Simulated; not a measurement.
The system is In2Au.

```
CELL_PARAMETERS angstrom
0.00000 3.25100 3.25100
3.25100 0.00000 3.25100
3.25100 3.25100 0.00000
ATOMIC_POSITIONS crystal
Au 0.00000 0.00000 0.00000
In 0.75000 0.75000 0.75000
In 0.25000 0.25000 0.25000
```

- Program: an electronic-structure code
- Task: relaxation of cell and atoms
- Functional: revPBE
- Dispersion: D3(BJ)
- Potentials or basis: built-in PAW
- Cutoff: 420 eV (not typed: the program's choice for these potentials)
- k mesh: 7 × 7 × 7
- Occupations: fermi-dirac, width 0.05 eV
- Spin: no spin polarisation

At the start: volume 22.91 Å³/atom.

Question: Where does the relaxation end?

Answer: It ends after 4 steps and the volume is 23.59 Å³/atom (+3.0 %); space group Fm-3m (No. 225, to 0.05 Å).

Step by step:
```csv
step,energy change (eV),largest force (eV/Å),volume (Å³)
1,0.0000,0.0000,68.72
2,-0.0069,0.0000,71.71
3,-0.0098,0.0000,70.77
4,-0.0106,0.0000,70.77
```

Final structure:
```cif
data_structure
_symmetry_space_group_name_H-M 'P 1'
_symmetry_Int_Tables_number 1
_cell_length_a 4.6428
_cell_length_b 4.6428
_cell_length_c 4.6428
_cell_angle_alpha 60.000
_cell_angle_beta 60.000
_cell_angle_gamma 60.000
_cell_volume 70.77
loop_
_atom_site_label
_atom_site_type_symbol
_atom_site_fract_x
_atom_site_fract_y
_atom_site_fract_z
_atom_site_occupancy
Au1 Au 0.00000 0.00000 0.00000 1
In1 In 0.75000 0.75000 0.75000 1
In2 In 0.25000 0.25000 0.25000 1
```

Caveat: the plane-wave basis is chosen anew once the cell has moved, so the energies of steps on either side of that aren't comparable; the PAW data sets come from PBE, with cores solved anew for the run's functional, which leaves a small shift of forces and pressure.

Run time: the revPBE+D3(BJ) cell relaxation behind this (3 atoms in its input) needed 2.5 s (wall time) on 2 threads of Intel Xeon Platinum 8488C (Sapphire Rapids), with a peak memory of 0.45 GiB. Launch command: `dft run input.yaml --threads 2 --pin off --max-ram 5632MiB --backend cpu --events-out ev --progress --plain --runs-dir out`. The host was shared, and the program was a development build.
